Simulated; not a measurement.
Input, command and steps of a relaxation.

```yaml
crystal:
  lattice:
    - [1.9707056345, 1.1377874286, 6.5250163764]
    - [-1.9707056345, 1.1377874286, 6.5250163764]
    - [0.0, -2.2755748572, 6.5250163764]
  atoms:
    - { symbol: Ni, position: [0.0, 0.0, 0.0], spin: 1.37 }
    - { symbol: I, position: [0.2554613594, 0.2554613594, 0.2554613594], spin: 0.25 }
    - { symbol: I, position: [0.7445386406, 0.7445386406, 0.7445386406], spin: 0.25 }
basis:
  ecutwfc: 420
kpoints:
  mp_grid: { grid: [12, 12, 12] }
hamiltonian:
  xc: pbe
  dispersion: d3bj
scf:
  occupations: { method: gaussian, width: 0.1 }
output:
  forces: true
  stress: true
  eigenvalues: true
  populations: true
magnetization:
  spin_polarized: true
relax:
  adjacent_minimum: "off"
  f_tol: 0.01
  max_steps: 30
  cell: { stress_tol: 0.1, fix: [volume] }
```

```bash
dft run input.yaml --threads 1 --pin off --max-ram 2560MiB --backend cpu --events-out ev --progress --plain --runs-dir out
```

Method: DFT PBE+D3(BJ), scalar-relativistic, plane waves, PAW.

The volume is held at 1.03 times that of the relaxed cell.

Of 5 frames 4 are shown, positions in Å and forces in eV/Å; the SCF threshold varies from step to step. Steps run on the plane waves of an earlier cell, with a Pulay correction in the pressure. The basis is chosen afresh for the last frame, the zero of the energies, and at times for earlier ones too; energy and pressure step there, also at an unchanged geometry. The mark taken_back stands on steps that the optimiser undid.

```xyz
3
Lattice="1.9707 1.1378 6.5250 -1.9707 1.1378 6.5250 0.0000 -2.2756 6.5250" Properties=species:S:1:pos:R:3:forces:R:3 pbc="T T T" step=1 free_energy_over_end_meV_per_atom=1.88 pressure_GPa=-1.23
Ni    0.0000    0.0000    0.0000    0.0000    0.0000    0.0000
I     0.0000    0.0000    5.0007    0.0000    0.0000    0.1643
I     0.0000    0.0000   14.5744    0.0000    0.0000   -0.1643
3
Lattice="1.9652 1.1346 6.5614 -1.9652 1.1346 6.5614 0.0000 -2.2693 6.5614" Properties=species:S:1:pos:R:3:forces:R:3 pbc="T T T" step=2 free_energy_over_end_meV_per_atom=2.78 pressure_GPa=0.05 taken_back
Ni    0.0000    0.0000    0.0000    0.0000    0.0000    0.0000
I     0.0000    0.0000    5.0882    0.0000    0.0000   -0.2443
I     0.0000    0.0000   14.5961    0.0000    0.0000    0.2443
3
Lattice="1.9637 1.1338 6.5714 -1.9637 1.1338 6.5714 0.0000 -2.2675 6.5714" Properties=species:S:1:pos:R:3:forces:R:3 pbc="T T T" step=3 free_energy_over_end_meV_per_atom=0.08 pressure_GPa=-0.66
Ni    0.0000    0.0000    0.0000    0.0000    0.0000    0.0000
I     0.0000    0.0000    5.0629    0.0000    0.0000    0.0094
I     0.0000    0.0000   14.6513    0.0000    0.0000   -0.0094
3
Lattice="1.9605 1.1319 6.5930 -1.9605 1.1319 6.5930 0.0000 -2.2638 6.5930" Properties=species:S:1:pos:R:3:forces:R:3 pbc="T T T" step=5 free_energy_over_end_meV_per_atom=0.00 pressure_GPa=-0.55
Ni    0.0000    0.0000    0.0000    0.0000    0.0000    0.0000
I     0.0000    0.0000    5.0837    0.0000    0.0000   -0.0041
I     0.0000    0.0000   14.6954    0.0000    0.0000    0.0041
```

It took 3.3 min on 1 thread of Intel(R) Xeon(R) 6975P-C (Granite Rapids) (shared host), peak memory 1 GiB.

Spin-orbit coupling is left out, which matters for the bands of heavy elements. The cell holds one magnetic atom, so it can only be ferromagnetic; an antiferromagnetic order may lie lower.